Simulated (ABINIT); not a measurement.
MgSe in ABINIT: the effect of potentials

The system is MgSe.

```
CELL_PARAMETERS angstrom
0.00000 2.96893 2.96893
2.96893 0.00000 2.96893
2.96893 2.96893 0.00000
ATOMIC_POSITIONS crystal
Se 0.75000 0.75000 0.75000
Mg 0.00000 0.00000 0.00000
```

The cell comes from a database or a generator and needn't be the stable form of this composition.

Alike in all runs:

```yaml
Program: ABINIT 10.8.3 (patched build)
Task: equation of state
Functional: PBE
k_mesh: 6 × 6 × 6
Occupations: fermi-dirac, width 0.05 eV
Spin: no spin polarisation
```

```tsv
potentials	cutoff	V0 of scaled cells (Å³/atom)	B0 (GPa)
unnamed-code NC PBE	1170 eV	26.94	45
SPMS NC PBE v1.0	925 eV	26.94	45
JTH PAW PBE v2.0	517 eV	?	?
```

What does the run with potentials JTH PAW PBE v2.0 give?

V0 of scaled cells 26.96 Å³/atom; B0 42 GPa.

Caveats: pressures at fixed basis lie under the slope of the energies.

Timing: 3 timed runs behind this (PBE equation of state; inputs of 2 atoms) took 46 s to 3.6 min of wall time each, on one thread of Arm Neoverse V2. Launch command: `abinit run.abi > log 2>&1`. The hosts were shared, so the times are rough.
